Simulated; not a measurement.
input.yaml

```yaml
crystal:
  lattice:
    - [4.3635170053, 0.0, 0.0]
    - [-2.1817585026, 3.7789165765, 0.0]
    - [0.0, 0.0, 7.344448072]
  atoms:
    - { symbol: Sc, position: [0.0, 0.0, 0.0118118424] }
    - { symbol: Sc, position: [0.0, 0.0, 0.5118118424] }
    - { symbol: Ge, position: [0.3333333333, 0.6666666667, 0.3080436728] }
    - { symbol: Ge, position: [0.6666666667, 0.3333333333, 0.8080436728] }
    - { symbol: Au, position: [0.3333333333, 0.6666666667, 0.6793444848] }
    - { symbol: Au, position: [0.6666666667, 0.3333333333, 0.1793444848] }
basis:
  ecutwfc: 420
kpoints:
  mp_grid: { grid: [9, 9, 6] }
hamiltonian:
  xc: pbesol
scf:
  occupations: { method: gaussian, width: 0.1 }
output:
  forces: true
  stress: true
  eigenvalues: true
  write_density: true
  write_potential: true
  elf: true
  volumetric_format: npy
```

Launched with
```bash
dft run input.yaml --threads 1 --pin off --max-ram 1331MiB --backend cpu --events-out ev --progress --plain --runs-dir out
```

All numbers below come from an electronic-structure code, DFT PBEsol, scalar-relativistic, plane waves, PAW.

From the run's log, abridged (iterations and final results):

```
SCF iter   1: F=—  HF=-38748.240013 eV  |F-HF|=—  |Δ(HF+E_count)|=         —  Δρ=5.27e-3  dr2=4.35e-2  ethr=1.77e-3  ⟨swp⟩=5.9  Hψ=8119  notcnv=0
SCF iter   2: F=—  HF=-38748.232047 eV  |F-HF|=—  |Δ(HF+E_count)|=   7.97e-3  Δρ=2.30e-3  dr2=8.52e-3  ethr=4.94e-5  ⟨swp⟩=2.7  Hψ=4517  notcnv=0  defer=95
SCF iter   3: F=—  HF=-38748.230273 eV  |F-HF|=—  |Δ(HF+E_count)|=   1.77e-3  Δρ=4.73e-4  dr2=2.59e-4  ethr=9.68e-6  ⟨swp⟩=2.0  Hψ=4051  notcnv=0  defer=95
SCF iter   4: F=—  HF=-38748.230225 eV  |F-HF|=—  |Δ(HF+E_count)|=   4.72e-5  Δρ=1.88e-4  dr2=4.30e-5  ethr=2.94e-7  ⟨swp⟩=2.0  Hψ=3783  notcnv=0  defer=95
SCF iter   5: F=—  HF=-38748.230208 eV  |F-HF|=—  |Δ(HF+E_count)|=   1.75e-5  Δρ=4.70e-5  dr2=3.96e-6  ethr=4.89e-8  ⟨swp⟩=2.0  Hψ=3806  notcnv=0  defer=95
SCF iter   6: F=—  HF=-38748.230208 eV  |F-HF|=—  |Δ(HF+E_count)|=   2.53e-7  Δρ=1.40e-5  dr2=3.67e-7  ethr=4.50e-9  ⟨swp⟩=2.0  Hψ=3786  notcnv=0  defer=96
SCF iter   7: F=-38748.230208 eV  HF=-38748.230208 eV  |F-HF|=3.98e-9  |Δ(HF+E_count)|=   4.15e-8  Δρ=3.86e-6  dr2=1.96e-8  ethr=1.14e-10  ⟨swp⟩=12.7  Hψ=15631  notcnv=0
SCF 1 converged in 7 iterations: F = -38748.230208 eV  dr2 = 1.96e-8
SCF converged after 7 iterations
Free energy (F): -38748.230208 eV
Harris-Foulkes:  -38748.230208 eV  (|F-HF|=3.98e-9)
Internal energy: -38748.225355 eV  (E = F + TS)
E sigma→0 (E₀):  -38748.227782 eV
Entropy (-TS):   -0.004853 eV (-0.809 meV/atom)
Fermi energy:    13.466824 eV
--- Per-component energies (eV) ---
  E_band       = -1169.089524
  E_kinetic    = 1949.839274
  E_local      = -10665.790091  (includes V_loc(G=0)·N_el)
  E_nonlocal   = 1154.275212
  E_hartree    = 4456.067478
  E_xc         = -811.744704
  E_vxc        = -938.470155  (∫ρ·V_xc dr)
  E_paw        = -24950.111605  (= ΣΔE_a)
  E_vpaw       = -1581.075251  (= ΣTr[D̂ρ^β])
  E_aug_tail   = 0.003257  (compensation charges beyond the density's cutoff)
  E_ewald      = -9883.477056
  E_core_change = 2.712881  (= ΣΔE_core)
  E_smearing   = -0.004853  (= −TS)
--- Forces (eV/Å), atoms counted from 1 ---
  atom   1  Sc     0.00000000     0.00000000    -0.13829113
  atom   2  Sc     0.00000000     0.00000000    -0.13829113
  atom   3  Ge     0.00000000     0.00000000    -0.35632421
  atom   4  Ge     0.00000000     0.00000000    -0.35632421
  atom   5  Au     0.00000000     0.00000000     0.49456172
  atom   6  Au     0.00000000     0.00000000     0.49456172
--- Stress (GPa, compression-positive) ---
       -5.970312       0.000000       0.000000
        0.000000      -5.970312       0.000000
        0.000000       0.000000      -9.981935
  P = ⅓ Tr σ = -7.3075 GPa (-73.075 kbar)
--- Band table (eV; the first three rows and the last of 48) ---
  k-point 0: bands = ["-93.3651", "-93.3651", "-44.7471", "-44.7471", "-44.7470", "-44.7470", "-44.6913", "-44.6908", "-36.8755", "-36.8709", "-15.6244", "-15.5882", "-15.5882", "-15.5816", "-15.5816", "-15.5551", "-11.3435", "-11.3426", "-11.3362", "-11.3362", "-11.3343", "-11.3343", "-11.3018", "-11.3018", "-11.3012", "-11.3012", "2.4915", "3.8015", "7.3295", "7.3988", "7.3988", "7.4254", "7.4254", "7.4628", "8.0138", "8.0138", "8.2486", "8.2486", "8.6989", "12.0700", "12.0700", "12.9274", "13.8059", "13.9317", "13.9317", "13.9524", "13.9524", "14.4783", "14.4783", "14.5434", "15.2238", "15.8911", "16.1380"]
  k-point 1: bands = ["-93.3651", "-93.3651", "-44.7471", "-44.7471", "-44.7470", "-44.7470", "-44.6913", "-44.6908", "-36.8752", "-36.8712", "-15.6197", "-15.5877", "-15.5877", "-15.5820", "-15.5820", "-15.5598", "-11.3435", "-11.3427", "-11.3361", "-11.3361", "-11.3344", "-11.3344", "-11.3017", "-11.3017", "-11.3012", "-11.3012", "2.5589", "3.6825", "7.2829", "7.4034", "7.4034", "7.4262", "7.4262", "7.4359", "8.0228", "8.0228", "8.2252", "8.2252", "9.0195", "12.1679", "12.1679", "12.6482", "13.6376", "13.7322", "13.7322", "13.9831", "13.9831", "14.4666", "14.4666", "14.4725", "15.6312", "15.8586", "16.2148"]
  k-point 2: bands = ["-93.3651", "-93.3651", "-44.7471", "-44.7471", "-44.7471", "-44.7471", "-44.6912", "-44.6909", "-36.8743", "-36.8720", "-15.6071", "-15.5865", "-15.5865", "-15.5832", "-15.5832", "-15.5725", "-11.3433", "-11.3428", "-11.3357", "-11.3357", "-11.3348", "-11.3348", "-11.3016", "-11.3016", "-11.3013", "-11.3013", "2.7535", "3.3904", "7.2512", "7.3676", "7.4140", "7.4140", "7.4269", "7.4269", "8.0518", "8.0518", "8.1676", "8.1676", "9.7905", "11.8049", "12.4431", "12.4431", "13.3100", "13.3100", "13.7013", "14.0725", "14.0725", "14.2579", "14.3641", "14.3641", "15.8548", "16.0444", "16.4439"]
  k-point 47: bands = ["-93.3651", "-93.3651", "-44.7477", "-44.7477", "-44.7475", "-44.7475", "-44.6909", "-44.6909", "-36.8720", "-36.8720", "-15.5961", "-15.5961", "-15.5941", "-15.5941", "-15.5864", "-15.5864", "-11.3424", "-11.3424", "-11.3356", "-11.3356", "-11.3356", "-11.3356", "-11.3010", "-11.3010", "-11.3009", "-11.3009", "4.1190", "4.1190", "7.3647", "7.3647", "7.5718", "7.5718", "7.8949", "7.8949", "8.0203", "8.0203", "8.3735", "8.3735", "8.9950", "8.9950", "10.4581", "10.4581", "11.6890", "11.6890", "14.0383", "14.0383", "14.6168", "14.6168", "14.8597", "14.8597", "15.2379", "15.2379", "16.4397"]
```

The run converged.

Spin–orbit coupling is left out, which can shift energies with elements as heavy as these.

The PBEsol single point behind this (6 atoms in its input) took 35 s (wall time) on one thread (processor not recorded). The program was a development build.
